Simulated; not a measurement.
# MnPt3: the effect of fixed moment

The system is MnPt3.

```xyz
4
Lattice="3.9000 0.0000 0.0000 0.0000 3.9000 0.0000 0.0000 0.0000 3.9000" Properties=species:S:1:pos:R:3 pbc="T T T"
Pt    1.9500    1.9500    0.0000
Pt    1.9500    0.0000    1.9500
Pt    0.0000    1.9500    1.9500
Mn    0.0000    0.0000    0.0000
```

Alike in all runs:

- Program: an electronic-structure code
- Task: single point
- Functional: PBEsol
- Potentials or basis: built-in PAW
- Cutoff: 420 eV (not typed: the program's choice for these potentials)
- k mesh: 6 × 6 × 6
- Occupations: fermi-dirac, width 0.05 eV

```tsv
fixed moment	spin	starting moments	energy over the lowest run (meV/atom)	pressure (GPa)
0	collinear spin, program default start	-	347.9	-15.3
1	collinear spin, ferromagnetic start	[0.0, 0.0, 0.0, 1.0] μB	276.3	-11.3
2	collinear spin, ferromagnetic start	[0.0, 0.0, 0.0, 2.0] μB	?	?
3	collinear spin, ferromagnetic start	[0.0, 0.0, 0.0, 3.0] μB	36.9	-4.8
4	collinear spin, ferromagnetic start	[0.0, 0.0, 0.0, 4.0] μB	0.0	-4.7
5	collinear spin, ferromagnetic start	[0.0, 0.0, 0.0, 5.0] μB	16.0	-3.7
6	collinear spin, ferromagnetic start	[0.0, 0.0, 0.0, 6.0] μB	107.0	0.0
8	collinear spin, ferromagnetic start	[0.0, 0.0, 0.0, 8.0] μB	661.9	10.8
```

Question: What does the run with fixed moment 2 give?

Answer: Energy over the lowest run 172.7 meV/atom; pressure -8.2 GPa.

Worked out: A parabola through the other rows of the energy over the lowest run, of slope -106 meV/atom per unit of fixed moment there, gives 68.3 meV/atom, against the run's 172.7. A parabola through the other rows of the pressure, of slope 2.27 GPa per unit of fixed moment there, gives -10.0 GPa, against the run's -8.2.

Caveats: the total moment is fixed, so each spin has its own Fermi level; the PAW data sets come from PBE, with cores solved anew for the run's functional, which leaves a small shift of forces and pressure; the thresholds are loose for stress.

Run times: 8 timed runs behind this (PBEsol single point; inputs of 4 atoms) needed 4.4 to 15 s of wall time each (median 9.1 s), on 2 threads of Intel Xeon at 2.5 GHz (Skylake/Cascade Lake). Launch command: `dft run input.yaml --threads 2 --pin off --max-ram 5632MiB --backend cpu --events-out ev --progress --plain --runs-dir out`. The hosts were shared with other jobs. The program was a development build.
